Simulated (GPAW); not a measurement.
# ZrN (Fm-3m) in GPAW: settings compared, part 2 of 2

GPAW 26.7.0.

### 4 Relaxation of cell and atoms, PBEsol+D3(BJ)

Input file run.py:

```python
from ase import Atoms
from ase.calculators.mixing import SumCalculator
from ase.filters import FrechetCellFilter
from ase.io import write
from ase.optimize import BFGS
from dftd3.ase import DFTD3
from gpaw import GPAW, PW, setup_paths

setup_paths.insert(0, '.')

atoms = Atoms(['Zr', 'N'],
              cell=[[0.0, 2.3, 2.3],
                    [2.3, 0.0, 2.3],
                    [2.3, 2.3, 0.0]],
              scaled_positions=[[0.5, 0.5, 0.5],
                                [0.0, 0.0, 0.0]],
              pbc=True)

calc = GPAW(mode=PW(800),
            xc='PBEsol',
            kpts={'size': (10, 10, 10), 'gamma': True},
            occupations={'name': 'fermi-dirac', 'width': 0.05},
            nbands=19,
            convergence={'density': 1e-05, 'forces': 0.0001},
            maxiter=150,
            txt='gpaw.txt')
atoms.calc = SumCalculator([calc, DFTD3(method='pbesol', damping='d3bj')])
opt = BFGS(FrechetCellFilter(atoms), trajectory='relax.traj', logfile='-')
done = opt.run(fmax=0.02, steps=60)
calc.write('gs.gpw')
write('result.traj', atoms)
print('Converged:', done)
print('Cell:', atoms.cell.cellpar().round(4))
print('Volume:', round(atoms.get_volume(), 4))
print(atoms.get_scaled_positions().round(5))
```

Potentials or basis: PAW data sets generated in the run's folder for this functional, pw.

On the command line:

```
> gpaw-setup -f PBEsol N Zr
> OMP_NUM_THREADS=1 python run.py
```

gpaw.txt:

```text
__  _  _
 | _ |_)|_||  |
 |__||  | ||/\| - 26.7.0

Input parameters:
  mode=PW(ecut=800.0),
  convergence={'density': 1e-05, 'forces': 0.0001},
  kpts=MonkhorstPack(size=(10, 10, 10), gamma=True),
  maxiter=150,
  nbands=19,
  occupations=Occupations(name='fermi-dirac', width=0.05),
  xc=XC(name='PBEsol')

Diagonalizing LCAO Hamiltonian
Converting LCAO to pw mode

              Zr

       N

Atoms  # Å, Bohr magnetons
|   | symbol |        x |        y |        z |    initial magnetic moments |
|---|--------|----------|----------|----------|-----------------------------|
| 0 |     Zr | 2.300000 | 2.300000 | 2.300000 | ( 0.0000,  0.0000,  0.0000) |
| 1 |      N | 0.000000 | 0.000000 | 0.000000 | ( 0.0000,  0.0000,  0.0000) |

Unit cell  # Å
| periodic |        x |        y |        z |  lengths |    angles |
|----------|----------|----------|----------|----------|-----------|
|      yes | 0.000000 | 2.300000 | 2.300000 | 3.252691 | 60.000000 |
|      yes | 2.300000 | 0.000000 | 2.300000 | 3.252691 | 60.000000 |
|      yes | 2.300000 | 2.300000 | 0.000000 | 3.252691 | 60.000000 |

Number of symmetries: 48
Symmetry operations  # r_c * U_cc + t_c -> r_c
|    | kind |            matrix            |
|----|------|------------------------------|
|  0 |  σ   |  1, 0, 0,  1, 0,-1,  1,-1, 0 |
|  1 |  C2  |  1, 0, 0,  1,-1, 0,  1, 0,-1 |
|  2 |  E   |  1, 0, 0,  0, 1, 0,  0, 0, 1 |
|  3 |  σ   |  1, 0, 0,  0, 0, 1,  0, 1, 0 |
|  4 |  C4  |  1, 0,-1,  1, 0, 0,  1,-1, 0 |
|  5 |  S6  |  1, 0,-1,  1,-1, 0,  1, 0, 0 |
|  6 |  σ   |  1, 0,-1,  0, 1,-1,  0, 0,-1 |
|  7 |  C3  |  1, 0,-1,  0, 0,-1,  0, 1,-1 |
|  8 |  S6  |  1,-1, 0,  1, 0, 0,  1, 0,-1 |
[... 231 lines left out ...]
Stress tensor  # eV/Ang^3
|         x |         y |         z |
|-----------|-----------|-----------|
|  0.060436 | -0.000000 | -0.000000 |
| -0.000000 |  0.060436 |  0.000000 |
| -0.000000 |  0.000000 |  0.060436 |

Forces  # eV/Ang
|        x |        y |        z |
|----------|----------|----------|
| -0.00000 |  0.00000 |  0.00000 |  # Zr   0
|  0.00000 | -0.00000 | -0.00000 |  # N    1

Interpolating wave functions to new cell

              Zr

[... 272 lines left out ...]

              Zr

       N

Atoms  # Å, Bohr magnetons
|   | symbol |        x |         y |        z |    initial magnetic moments |
|---|--------|----------|-----------|----------|-----------------------------|
| 0 |     Zr | 2.251898 |  2.251898 | 2.251898 | ( 0.0000,  0.0000,  0.0000) |
| 1 |      N | 0.000000 | -0.000000 | 0.000000 | ( 0.0000,  0.0000,  0.0000) |

Unit cell  # Å
| periodic |        x |         y |        z |  lengths |    angles |
|----------|----------|-----------|----------|----------|-----------|
|      yes | 0.000000 |  2.251898 | 2.251898 | 3.184664 | 60.000000 |
|      yes | 2.251898 | -0.000000 | 2.251898 | 3.184664 | 60.000000 |
|      yes | 2.251898 |  2.251898 | 0.000000 | 3.184664 | 60.000000 |

Number of symmetries: 48
Symmetry operations  # r_c * U_cc + t_c -> r_c
|    | kind |            matrix            |
|----|------|------------------------------|
|  0 |  σ   |  1, 0, 0,  1, 0,-1,  1,-1, 0 |
|  1 |  C2  |  1, 0, 0,  1,-1, 0,  1, 0,-1 |
|  2 |  E   |  1, 0, 0,  0, 1, 0,  0, 0, 1 |
|  3 |  σ   |  1, 0, 0,  0, 0, 1,  0, 1, 0 |
|  4 |  C4  |  1, 0,-1,  1, 0, 0,  1,-1, 0 |
|  5 |  S6  |  1, 0,-1,  1,-1, 0,  1, 0, 0 |
|  6 |  σ   |  1, 0,-1,  0, 1,-1,  0, 0,-1 |
|  7 |  C3  |  1, 0,-1,  0, 0,-1,  0, 1,-1 |
|  8 |  S6  |  1,-1, 0,  1, 0, 0,  1, 0,-1 |
[... 230 lines left out ...]
Stress tensor  # eV/Ang^3
|         x |         y |         z |
|-----------|-----------|-----------|
| -0.043799 | -0.000000 |  0.000000 |
| -0.000000 | -0.043799 |  0.000000 |
|  0.000000 |  0.000000 | -0.043799 |

Forces  # eV/Ang
|       x |        y |        z |
|---------|----------|----------|
| 0.00000 |  0.00000 | -0.00000 |  # Zr   0
| 0.00000 | -0.00000 | -0.00000 |  # N    1

Interpolating wave functions to new cell

              Zr

       N

Atoms  # Å, Bohr magnetons
|   | symbol |        x |         y |        z |    initial magnetic moments |
|---|--------|----------|-----------|----------|-----------------------------|
| 0 |     Zr | 2.253968 |  2.253968 | 2.253968 | ( 0.0000,  0.0000,  0.0000) |
| 1 |      N | 0.000000 | -0.000000 | 0.000000 | ( 0.0000,  0.0000,  0.0000) |

Unit cell  # Å
| periodic |        x |         y |         z |  lengths |    angles |
|----------|----------|-----------|-----------|----------|-----------|
|      yes | 0.000000 |  2.253968 |  2.253968 | 3.187591 | 60.000000 |
|      yes | 2.253968 | -0.000000 |  2.253968 | 3.187591 | 60.000000 |
|      yes | 2.253968 |  2.253968 | -0.000000 | 3.187591 | 60.000000 |

Number of symmetries: 48
Symmetry operations  # r_c * U_cc + t_c -> r_c
|    | kind |            matrix            |
|----|------|------------------------------|
|  0 |  σ   |  1, 0, 0,  1, 0,-1,  1,-1, 0 |
|  1 |  C2  |  1, 0, 0,  1,-1, 0,  1, 0,-1 |
|  2 |  E   |  1, 0, 0,  0, 1, 0,  0, 0, 1 |
|  3 |  σ   |  1, 0, 0,  0, 0, 1,  0, 1, 0 |
|  4 |  C4  |  1, 0,-1,  1, 0, 0,  1,-1, 0 |
|  5 |  S6  |  1, 0,-1,  1,-1, 0,  1, 0, 0 |
|  6 |  σ   |  1, 0,-1,  0, 1,-1,  0, 0,-1 |
|  7 |  C3  |  1, 0,-1,  0, 0,-1,  0, 1,-1 |
|  8 |  S6  |  1,-1, 0,  1, 0, 0,  1, 0,-1 |
[... 228 lines left out ...]
Stress tensor  # eV/Ang^3
|         x |         y |         z |
|-----------|-----------|-----------|
| -0.038635 | -0.000000 | -0.000000 |
| -0.000000 | -0.038635 | -0.000000 |
| -0.000000 | -0.000000 | -0.038635 |

Forces  # eV/Ang
|        x |        y |        z |
|----------|----------|----------|
| -0.00000 |  0.00000 |  0.00000 |  # Zr   0
|  0.00000 | -0.00000 | -0.00000 |  # N    1

# Writing to gs.gpw (mode='')
```

Results:

- Free energy: -21.4100 eV
- Relaxed volume: 11.45 Å³/atom
- Relaxed cell: a = 3.188 Å, b = 3.188 Å, c = 3.188 Å, α = 60.00°, β = 60.00°, γ = 60.00°
- Space group after relaxing (to 0.05 Å): Fm-3m (No. 225)
- Energy gained by relaxing: 33.5 meV/atom
- Ionic steps: 4
- Pressure after relaxing: 0.0 GPa
- Band gap on the k mesh: none (metal or under the smearing width)
- Dispersion energy per atom: -0.439 eV

Step by step:
| step | energy change (eV) | largest force (eV/Å) | pressure (GPa) | volume (Å³) |
| --- | --- | --- | --- | --- |
| 1 | 0.0000 | 0.0000 | -15.22 | 24.33 |
| 2 | -0.0442 | 0.0000 | -9.51 | 23.74 |
| 3 | -0.0668 | 0.0000 | 0.76 | 22.84 |
| 4 | -0.0671 | 0.0000 | -0.04 | 22.90 |

Final structure:
```
CELL_PARAMETERS angstrom
0.00000 2.25397 2.25397
2.25397 0.00000 2.25397
2.25397 2.25397 0.00000
ATOMIC_POSITIONS crystal
Zr 0.50000 0.50000 0.50000
N 0.00000 0.00000 0.00000
```

Caveat: the real-space grid changes only in steps as the cell moves; pairwise dispersion overbinds metals, which lowers pressure and volume.

### 5 The runs side by side

```csv
level,potentials or basis,cell,fmax,max steps,target pressure,gap on the mesh (eV),pressure (GPa)
PBE+D3(BJ),"GPAW PAW data sets (gpaw-data 1.2.1), pw",relaxed to 10 GPa,0.02 eV/Å,100,10 GPa,none,10.0
PBE+D4,"GPAW PAW data sets (gpaw-data 1.2.1), pw",relaxed to -1 GPa,0.05 eV/Å,60,-1 GPa,none,-0.9
PBEsol+D3(BJ),"PAW data sets generated in the run's folder for this functional, pw",relaxed,0.02 eV/Å,60,-,none,0.0
```

Alike in all rows: task relaxation of cell and atoms; no spin polarisation; k mesh 10 × 10 × 10; cutoff (eV) 800; smearing fermi-dirac 0.05 eV.

Caveats: the real-space grid changes only in steps as the cell moves; pairwise dispersion overbinds metals, which lowers pressure and volume.

Absolute energies hang on the potentials; compare differences alone.
